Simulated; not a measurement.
# RbHO: the band gap up the ladder of functionals

An exercise on one series of results from a longer session: the logs are not shown, and one member is left open.

Program: an electronic-structure code. PAW datasets, plane waves. Computed at 0 K without zero-point motion; spin polarisation is off.

### Starting point

The cell was relaxed beforehand with r2SCAN.

Space group P2_1/m (No. 11), monoclinic; a = 4.156 Å, b = 4.180 Å, c = 5.966 Å, β = 103.6° in the conventional setting, 16.79 Å³ an atom. Rb has 5 O at 2.79–3.03 Å and 3 H at 2.79–2.97 Å; H has 1 O at 0.96 Å; O has 1 H at 0.96 Å.

Coordinates:

```cif
data_structure
_symmetry_space_group_name_H-M 'P2_1/m'
_symmetry_Int_Tables_number 11
_cell_length_a 4.1564
_cell_length_b 4.1801
_cell_length_c 5.9659
_cell_angle_alpha 90.000
_cell_angle_beta 103.622
_cell_angle_gamma 90.000
_cell_volume 100.74
loop_
_atom_site_label
_atom_site_type_symbol
_atom_site_symmetry_multiplicity
_atom_site_Wyckoff_symbol
_atom_site_fract_x
_atom_site_fract_y
_atom_site_fract_z
_atom_site_occupancy
Rb1 Rb 2 e 0.17468 0.25000 0.28763 1
H1 H 2 e 0.47628 0.25000 0.91677 1
O1 O 2 e 0.32295 0.25000 0.76817 1
```

The first run:

File input.yaml:

```yaml
crystal:
  lattice:
    - [4.1563834663, 0.0, 0.0156791848]
    - [0.0, 4.1801497995, 0.0]
    - [-1.4268923577, 0.0, 5.7927927092]
  atoms:
    - { symbol: Rb, position: [0.1746764635, 0.25, 0.2876282242] }
    - { symbol: Rb, position: [0.8253235365, 0.75, 0.7123717758] }
    - { symbol: H, position: [0.4762805677, 0.25, 0.9167711999] }
    - { symbol: H, position: [0.5237194323, 0.75, 0.0832288001] }
    - { symbol: O, position: [0.3229519342, 0.25, 0.7681697401] }
    - { symbol: O, position: [0.6770480658, 0.75, 0.2318302599] }
kpoints:
  mp_grid: { grid: [6, 6, 4] }
  band_path:
    path:
      - [0.0, 0.0, 0.0]
      - [-3.601979547906e-34, 0.5, 2.945787860749e-18]
      - [2.590448393449e-19, 0.5, 0.5]
      - [2.590448393449e-19, -8.619560673107e-36, 0.5]
      - [0.0, 0.0, 0.0]
      - [-0.5, -3.467928255933e-18, 0.5]
      - [-0.5, 0.5, 0.5]
      - [-3.601979547906e-34, 0.5, 2.945787860749e-18]
      - [-0.5, 0.5, 6.29938870112e-17]
      - [-0.5, -3.467928255933e-18, 6.29938870112e-17]
      - [0.0, 0.0, 0.0]
    npoints: 10
hamiltonian:
  xc: pbe
scf:
  occupations: { method: fermi_dirac, width: 0.02 }
  n_extra_bands: 5
output:
  forces: true
  stress: true
  eigenvalues: true
```

The run is started by

```console
dft run input.yaml --threads 4 --pin off --max-ram 5529MiB --backend cpu --events-out ev --progress --plain --runs-dir out
```

Steps of the session up to this table: Band structure with PBE; r2SCAN at the same geometry; HSE06 at the same geometry; PBE+SOC; Single point with PBE0; LDA; DDH-PBE0; Single point with Hartree-Fock.

One of the session's tables, all rows but one given; the rest of the session is left out.

| level | gap (eV) |
| --- | --- |
| PBE | 3.32 |
| r2SCAN | 3.91 |
| HSE06 | ? |
| PBE+SOC | 3.32 |
| PBE0 | 5.68 |
| LDA | 3.00 |
| DDH-PBE0 | 7.17 |
| Hartree-Fock | 13.19 |

Q: Estimate the row for HSE06 from the others.

As computed: gap (eV): 4.94. In the column «gap (eV)» it lies between r2SCAN (3.91) and PBE0 (5.68).

Meshes: PBE 6×6×4, r2SCAN 6×6×4, HSE06 4×4×4, PBE+SOC 6×6×4, PBE0 4×4×4, LDA 6×6×4, DDH-PBE0 4×4×4, Hartree-Fock 4×4×4

In words: LDA gives the least gap, 3.00 eV, and Hartree-Fock the largest, 13.19 eV. Against HSE06, PBE is short by 1.62 eV, at 67 % of it, and r2SCAN 79 %. PBE0 lies 0.74 eV above HSE06, which differs from it by screening the long-range exchange.

To keep in mind: Warnings in the runs' records: stress exchange threshold loose, stress scf threshold loose.

Timing: 8 timed runs behind this (inputs of 6 atoms) took 2.2 to 80 s of wall time each (median 34 s), on 4 threads of AMD EPYC 7R43 (Zen 3). For example: LDA single point, 2.2 s; PBE band structure, 2.7 s; r2SCAN single point, 5 s; HSE06 single point, 54 s; PBE0 single point, 57 s. Each time covers all that its run computed. The hosts were shared with other jobs. The program was a development build.
